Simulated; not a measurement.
# MgSe: the effect of functional

Crystal: MgSe.

```
CELL_PARAMETERS angstrom
4.27702 0.00000 0.00000
-2.13851 3.70401 0.00000
0.00000 0.00000 6.90642
ATOMIC_POSITIONS crystal
Se 0.33333 0.66667 0.37669
Se 0.66667 0.33333 0.87669
Mg 0.33333 0.66667 0.99831
Mg 0.66667 0.33333 0.49831
```

The cell comes from a database or a generator and needn't be the stable form of this composition.

The cell isn't the ideal one: volume scaled by 1.04.

Alike in all runs:

- Program: an electronic-structure code
- Task: single point
- Potentials or basis: all-electron LAPW, scalar-relativistic
- Cutoff: 197 eV (chosen from the basis error)
- Basis error allowed: 0.002 eV/atom
- k mesh: 7 × 7 × 4
- Occupations: fermi-dirac, width 0.05 eV
- Spin: no spin polarisation

```tsv
functional	gap on the mesh (eV)	pressure (GPa)
LDA	2.23	-3.3
PBEsol	2.36	-1.9
r2SCAN	?	?
```

Q: What does the run with functional r2SCAN give?

A: gap on the mesh 3.18 eV; pressure -1.8 GPa.

Wall times with 4 atoms in the input: LDA single point, 13 s; PBEsol single point, 14 s; r2SCAN single point, 16 s. They ran on 2 threads of Arm Neoverse V2. Each time covers all that its run computed. The hosts were shared with other jobs. The program was a development build.
